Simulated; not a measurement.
Input and command of a calculation (plane waves; scalar-relativistic PAW potentials unless the input names others):

```yaml
crystal:
  lattice:
    - [3.2702526784, 0.0, 0.0]
    - [-1.6351263392, 2.8321218963, 0.0]
    - [0.0, 0.0, 16.6612170741]
  atoms:
    - { symbol: W, position: [0.0, 0.0, 0.0] }
    - { symbol: Se, position: [0.3333333333, 0.6666666667, 0.1003992715] }
    - { symbol: Se, position: [0.3333333333, 0.6666666667, 0.8996007285] }
basis:
  ecutwfc: 420
kpoints:
  mp_grid: { grid: [12, 12, 2] }
hamiltonian:
  xc: pbesol
scf:
  occupations: { method: gaussian, width: 0.05 }
  max_iter: 2
output:
  forces: true
  eigenvalues: true
  stress: true
```

```bash
dft run input.yaml --threads 2 --pin off --max-ram 5120MiB --backend cpu --events-out ev --progress --plain --runs-dir out
```

Abridged log:
```
Pseudopotentials: kind: paw
Pseudopotential: W, paw, valence charge 14, recommended cutoff 420 eV (normal)
Pseudopotential: Se, paw, valence charge 16, recommended cutoff 420 eV (normal)
Functional definition: PBEsol
Crystal: 3 atoms, lattice volume = 154.312 Å³
Basis set: ecut = 420 eV, 3067 PW (Γ), exchange–correlation on 48×48×240 points (8 copies of the dense FFT grid, shifted against one another)
Bands: 28, of which v1, the nominal top of the filled ones, is band 23 counted from 1 (22 counted from 0)
Symmetry: 12 space group operations
Space group: P-6m2 (ITA 187), of the structure as read, at distance tolerance 5.4e-5 Å
k-points: 38 of 288 (time reversal used)
Initial density: superposition of atomic densities (neutral atoms: chi_scale 0, normalization atom), corrected by the library's trained network
Initial wavefunctions: pseudopotential atomic-orbital guess
Functional: x = pbesol(κ = 0.804, μ = 0.12345679), c = pbesol(β = 0.046)
SCF iter   1: F=—  HF=-21106.722416 eV  |F-HF|=—  |Δ(HF+E_count)|=         —  Δρ=3.48e-3  dr2=2.39e-2  ethr=1.77e-3  ⟨swp⟩=6.2  Hψ=11433  notcnv=0
SCF iter   2: F=—  HF=-21106.737248 eV  |F-HF|=—  |Δ(HF+E_count)|=   1.48e-2  Δρ=4.11e-3  dr2=9.79e-2  ethr=5.19e-5  ⟨swp⟩=5.1  Hψ=7269  notcnv=0
```

Question: What is wrong with this input?

Answer: The fault is too few SCF iterations (scf.max_iter: not typed → 2, the first being the value of the sound run). Setting it back cures it. The log, from which this was withheld above, says: «Error: did not converge after 2 iterations: dr2 = 9.79e-2 (threshold 1.00e-7), under the density mixer `msr1`, which `scf.mixing.algorithm: auto` chose by the deck's other keys (type `scf.mixing.algorithm: msr1` to keep it); raise `scf.max_iter`, which need not help a stalled SCF, or adjust the mixing (`scf.mixing`) or, under a smearing, its width (`scf.occupations.width` …» The run stopped without converging. A reference run from the same start on usual settings converged with pressure 0.00 GPa, largest force 0.001 eV/Å, gap on the mesh 1.69 eV.

It took 5.2 s on 2 threads of Arm Neoverse V2, on a shared host, peak memory 0.4 GiB.